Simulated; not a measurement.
**YSb: band structure with PBEsol+U**

YSb:

```
Sb Y
1.0
     0.00000    3.09500    3.09500
     3.09500    0.00000    3.09500
     3.09500    3.09500    0.00000
Sb Y
1 1
Direct
  0.00000 0.00000 0.00000
  0.50000 0.50000 0.50000
```

| Quantity | Value |
| --- | --- |
| Program | unnamed code |
| Task | band structure |
| Functional | PBEsol |
| Potentials or basis | built-in PAW |
| Cutoff | 420 eV (not typed: the program's choice for these potentials) |
| k mesh | 8 × 8 × 8 |
| Occupations | fermi-dirac, width 0.05 eV |
| Spin | no spin polarisation |
| Hubbard terms | Y d U = 5 eV |
| Path | [["G", "X", "W", "K", "G", "L", "U", "W", "L", "K"], ["U", "X"]] |
| Points for each segment of the path | 14 |
| Hubbard projectors | ortho-atomic (the default) |
| Double counting | fll (the default) |

- Pressure: 4.8 GPa
- Band gap on the k mesh: 0.36 eV, indirect (least direct gap 1.46 eV)
- Band gap along the path: 0.36 eV, indirect (least direct gap 1.46 eV)

Levels at the corners of the path, in eV from the valence-band top:
```csv
point,band 10,band 11,band 12,band 13,band 14,band 15,band 16,band 17
Γ,-10.61,0.00,0.00,0.00,1.46,1.46,1.80,1.80
X,-9.05,-3.81,-1.57,-1.57,0.36,1.73,2.24,4.12
W,-8.88,-2.98,-2.98,-2.94,2.05,2.71,2.71,3.34
K,-8.92,-3.37,-3.28,-1.93,1.39,2.70,3.37,3.71
Γ,-10.61,0.00,0.00,0.00,1.46,1.46,1.80,1.80
L,-9.08,-4.75,-2.13,-2.13,2.34,3.33,3.41,3.41
U,-8.92,-3.37,-3.28,-1.93,1.39,2.70,3.37,3.71
W,-8.88,-2.98,-2.98,-2.94,2.05,2.71,2.71,3.34
L,-9.08,-4.75,-2.13,-2.13,2.34,3.33,3.41,3.41
K,-8.92,-3.37,-3.28,-1.93,1.39,2.70,3.37,3.71
U,-8.92,-3.37,-3.28,-1.93,1.39,2.70,3.37,3.71
X,-9.05,-3.81,-1.57,-1.57,0.36,1.73,2.24,4.12
```

Eigenvalues of the final occupation matrices:
```csv
site,spin,trace,eigenvalues
site 1,1,0.79,0.08 0.08 0.08 0.27 0.27
```

It took 4 s on 2 threads of Arm Neoverse V1 (shared host), peak memory 0.41 GiB.

Caveat: spin-orbit coupling is left out, which moves the levels of the heavy elements; the PAW data sets come from PBE, with cores solved anew for the run's functional, which leaves a small shift of forces and pressure; the U is typed as a test and isn't derived for this compound.
